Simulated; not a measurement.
Which functional gave which column?

TlCl in space group Pm-3m was relaxed by PAW and its harmonic phonons by finite displacements (no LO-TO term; negative means unstable) computed by all-electron LAPW, scalar-relativistic, once under each of LDA, PBEsol, r²SCAN.

```csv
quantity,A,B,C
volume (Å³/atom),28.25,25.20,26.78
cell,a = 3.837 Å,a = 3.694 Å,a = 3.769 Å
highest mode,167 cm⁻¹,177 cm⁻¹,166 cm⁻¹
lowest at X,13.6 cm⁻¹,20.7 cm⁻¹,15.9 cm⁻¹
lowest at M,-7.6 cm⁻¹,12.5 cm⁻¹,3.1 cm⁻¹
lowest at R,44.5 cm⁻¹,48.1 cm⁻¹,44.4 cm⁻¹
highest at Γ,46.6 cm⁻¹,63.4 cm⁻¹,50.5 cm⁻¹
```

Which column belongs to which functional?

A is r²SCAN, B is LDA, C is PBEsol. The volumes rise from LDA over PBEsol to r²SCAN here. LDA's overbinding makes it the smallest as a rule; the order of the other two is common but has exceptions.

Settings: (A) k mesh 6×6×6, fixed occupations, basis error target 1 meV/atom. (B) k mesh 6×6×6, fixed occupations, basis error target 1 meV/atom. (C) k mesh 6×6×6, fixed occupations, basis error target 1 meV/atom.

Limits of these numbers: no spin-orbit coupling on heavy atoms; a very soft zone-boundary mode, near an instability or sensitive to the mesh.

Wall times, where recorded: PBEsol phonon run, 71 s on 2 threads of Intel Xeon 6975P-C (Granite Rapids); r2SCAN phonon run, 1.9 min on 2 threads of Intel Xeon Platinum 8488C (Sapphire Rapids); LDA phonon run, 2.3 min on 2 threads of Arm Neoverse V1. The times give a sense of scale, and aren't a controlled comparison. The hosts were shared, so the times are rough. The program was a development build.
